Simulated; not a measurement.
# Notes on YP

```
CELL_PARAMETERS angstrom
0.00000 2.83555 2.83555
2.83555 0.00000 2.83555
2.83555 2.83555 0.00000
ATOMIC_POSITIONS crystal
Y 0.50000 0.50000 0.50000
P 0.00000 0.00000 0.00000
```

Method: r2SCAN, no spin polarisation; PAW, plane waves to 500 eV, 10×10×10 Γ-centred mesh, fermi-dirac occupations (width 0.1 eV), atoms fixed.

- Charges: Bader charges in e: Y +1.86, P -1.86. In the mean Y gives up most and P takes most.
- Contacts: Y–P at 2.84 Å: least valence density 0.25 e/Å³ and ELF 0.23 there. Both are smooth PAW fields, read partly inside the augmentation spheres.
- Electronic structure: It is a metal, with about 0.096 states/eV a cell as the mean within 0.25 eV of the Fermi level, mostly P p (58 %) and Y d (40 %).
- Stress: The pressure is 0.5 GPa (compression positive), so with the atoms held at these fractions the cell would first expand.

Origin: a database entry at a rescaled volume.

The run behind this (2 atoms in its input) needed 16 s on one thread (processor not recorded). The program was a development build.
